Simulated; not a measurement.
Crystal: NiPt.

```
CELL_PARAMETERS angstrom
2.70994 0.00000 0.00000
0.00000 2.70994 0.00000
0.00000 0.00000 3.57832
ATOMIC_POSITIONS crystal
Pt 0.00000 0.00000 0.00000
Ni 0.50000 0.50000 0.50000
```

The cell comes from a database or a generator and needn't be the stable form of this composition.

Base run:

- Program: an electronic-structure code
- Functional: PBEsol
- Potentials or basis: all-electron LAPW, scalar-relativistic
- Cutoff: 291 eV
- Density cutoff: 1165 eV
- Basis error allowed: 0.001 eV/atom
- k mesh: 7 × 7 × 6
- Occupations: fermi-dirac, width 0.05 eV
- Spin: collinear spin, ferromagnetic start
- Starting moments: [0.0, 1.0] μB

Its results: pressure -5.6 GPa; net moment 1.05 μB per cell; site moments Pt +0.34; Ni +0.74 μB.

Q: The run is repeated on the same cell with these changes: hubbard terms from none to Ni d U = 2 eV, Pt d U = 2 eV. What comes out?

A: Pressure -3.7 GPa; net moment 1.25 μB per cell; site moments Pt +0.40; Ni +0.88 μB.

Caveats: the k mesh is thin for a metal, which can move the energy by tens of meV per atom; the magnetic state may not be the lowest (some runs); U is the effective U less J, on atomic orbitals that reach past the spheres (some runs); the U is typed as a test and isn't derived for this compound (some runs).

Not every run made on this cell is shown here.

Wall-clock times with 2 atoms in the input: PBEsol band structure, 35 s; PBEsol+U single point, 38 s. They ran on 2 threads of Arm Neoverse V1. Launch command: `dft run input.yaml --threads 2 --pin off --max-ram 6144MiB --backend cpu --events-out ev --progress --plain --runs-dir out`. Each time covers all that its run computed. The hosts were shared with other jobs. The program was a development build.
